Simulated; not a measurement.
Crystal: TlBr.

```
CELL_PARAMETERS angstrom
3.98000 0.00000 0.00000
0.00000 3.98000 0.00000
0.00000 0.00000 3.98000
ATOMIC_POSITIONS crystal
Tl 0.00000 0.00000 0.00000
Br 0.50000 0.50000 0.50000
```

* Program: an electronic-structure code
* Task: relaxation of cell and atoms
* Functional: RPBE
* Potentials or basis: built-in PAW
* Cutoff: 420 eV (not typed: the program's choice for these potentials)
* k mesh: 7 × 7 × 7
* Occupations: fermi-dirac, width 0.05 eV
* Spin: no spin polarisation

At the start: volume 31.52 Å³/atom.

**Question.** Where does the relaxation end?

**Answer.** It ends after 5 steps and the volume is 37.19 Å³/atom (+18.0 %); space group Pm-3m (No. 221, to 0.05 Å).

The path:
| step | energy change (eV) | largest force (eV/Å) | volume (Å³) |
| --- | --- | --- | --- |
| 1 | 0.0000 | 0.0000 | 63.04 |
| 2 | -0.0704 | 0.0000 | 68.16 |
| 3 | -0.0924 | 0.0000 | 72.58 |
| 4 | -0.0939 | 0.0000 | 74.38 |
| 5 | -0.0948 | 0.0000 | 74.38 |

Final structure:
```yaml
crystal:
  lattice:
    - [4.20543, 0.00000, 0.00000]
    - [0.00000, 4.20543, 0.00000]
    - [0.00000, 0.00000, 4.20543]
  atoms:
    - { symbol: Tl, position: [0.00000, 0.00000, 0.00000] }
    - { symbol: Br, position: [0.50000, 0.50000, 0.50000] }
```

Caveat: the volume moved by over 15 %; the plane-wave basis is chosen anew once the cell has moved, so the energies of steps on either side of that aren't comparable; the volume moved by +18 % from the deposited cell, more than functionals usually miss; the PAW data sets come from PBE, with cores solved anew for the run's functional, which leaves a small shift of forces and pressure.

Cost: the RPBE cell relaxation behind this (2 atoms in its input) needed 17 s on 2 threads of Intel Xeon at 2.5 GHz (Skylake/Cascade Lake), with a peak memory of 0.35 GiB. Launch command: `dft run input.yaml --threads 2 --pin off --max-ram 5632MiB --backend cpu --events-out ev --progress --plain --runs-dir out`. The host was shared, so the time is rough. The program was a development build.
